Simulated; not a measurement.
# WSe2: symmetry broken, then relaxed

Level of theory: DFT PBE+D3(BJ), scalar-relativistic, plane waves, PAW. Settings: plane waves to 420 eV, k-mesh 12×12×2 (Γ-centred), Gaussian smearing 0.05 eV. Spin–orbit coupling is left out, which can shift energies with elements as heavy as these. No spin polarisation. Energies are free energies at this smearing, counted from the undisturbed cell; pressure is positive in compression.

Reference structure (relaxed at this level):

```
W Se
1.0
     3.27919    0.00000    0.00000
    -1.63959    2.83986    0.00000
     0.00000    0.00000   12.78813
W Se
2 4
Direct
  0.66667 0.33333 0.24996
  0.33333 0.66667 0.75004
  0.33333 0.66667 0.38166
  0.66667 0.33333 0.88174
  0.33333 0.66667 0.11826
  0.66667 0.33333 0.61834
```

The atoms are displaced (Å, in the unstrained cell):

```csv
atom,ux,uy,uz
W1,0.080,-0.146,-0.191
W2,0.168,-0.051,-0.062
Se3,0.068,0.123,0.093
Se4,-0.219,-0.125,0.081
Se5,0.076,0.087,-0.154
Se6,-0.174,0.113,0.233
```

Cell and atoms are then relaxed.

Does the relaxation return to the undisturbed structure?

Yes (up to a choice of domain or origin): same space group and volume, and an energy 0.0 meV/atom from it. The disturbance itself cost 633.5 meV/atom. The final space group reads P6_3/mmc (tolerance 0.05 Å) and the volume changes by -0.01 %.

Final structure:

```
W Se
1.0
     3.27890   -0.00005   -0.00051
    -1.63949    2.83968    0.00048
    -0.00201    0.00101   12.78836
W Se
2 4
Direct
  0.66522 0.33261 0.25019
  0.33482 0.66735 0.74980
  0.33202 0.66590 0.38191
  0.66819 0.33387 0.88151
  0.33180 0.66609 0.11848
  0.66795 0.33419 0.61811
```

The relaxation, step by step (energy from the first step; small jumps at an unchanged geometry come where the plane waves are selected anew for the new cell):

```
step  ΔE (meV/atom) largest force component (eV/Å) pressure (GPa)
   1            0.0                           9.729            9.35
   2         -529.7                           2.533           -2.53
   3         -615.5                           0.780           -1.25
   4         -632.8                           0.022            0.22
   5         -633.5                           0.010           -0.01
   6         -633.5                           0.006            0.01
   7         -633.5                           0.006            0.01
```

Cost: 3 runs of about 3.5 core-minutes in all, on AMD EPYC 9R45 (Zen 5) (shared hosts).